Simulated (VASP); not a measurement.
The system is YSi.

```
Y Si
1.0
     2.14330   -5.28377    0.00000
     2.14330    5.28377    0.00000
     0.00000    0.00000    3.83365
Y Si
2 2
Direct
  0.14063 0.85937 0.75000
  0.85937 0.14063 0.25000
  0.42448 0.57552 0.75000
  0.57552 0.42448 0.25000
```

The cell is a database's computed one.

| Property | Result |
| --- | --- |
| Program | VASP 6.6.1 |
| Task | relaxation of cell and atoms |
| Functional | PBEsol |
| Potentials or basis | VASP PAW PBE potentials, release 64 (Y_sv, Si) |
| Cutoff | 600 eV |
| k mesh | 10 × 10 × 12 |
| Occupations | gaussian, width 0.1 eV |
| Spin | no spin polarisation |

At the start: pressure -2.7 GPa; volume 21.71 Å³/atom.

Question: How do energy, volume and symmetry change on relaxing?

Answer: Over 7 steps the energy falls by 5.9 meV/atom and the volume is 21.06 Å³/atom (-3.0 %); space group Cmcm (No. 63, to 0.05 Å).

The path:
| step | energy change (eV) | largest force (eV/Å) | pressure (GPa) | volume (Å³) |
| --- | --- | --- | --- | --- |
| 1 | 0.0000 | 0.0640 | -2.72 | 86.83 |
| 2 | -0.0086 | 0.0671 | 2.42 | 82.28 |
| 3 | -0.0230 | 0.0657 | 0.03 | 84.24 |
| 4 | -0.0235 | 0.0302 | 0.01 | 84.25 |
| 5 | -0.0235 | 0.0133 | 0.00 | 84.26 |
| 6 | -0.0236 | 0.0074 | 0.00 | 84.26 |
| 7 | -0.0236 | 0.0048 | 0.00 | 84.26 |

Final structure:
```
Y Si
1.0
     2.11632   -5.22767    0.00000
     2.11632    5.22767    0.00000
     0.00000    0.00000    3.80795
Y Si
2 2
Direct
  0.14038 0.85962 0.75000
  0.85962 0.14038 0.25000
  0.42378 0.57622 0.75000
  0.57622 0.42378 0.25000
```

Caveat: the PAW data sets were made with another functional, which shifts forces and pressure a little.

The PBEsol cell relaxation behind this (4 atoms in its input) took 14 min on one MPI rank of Intel Xeon Platinum 8559C (Emerald Rapids). The command was `mpirun -np 1 vasp_std > vasp.out`. The host was shared with other jobs, which can slow a run.
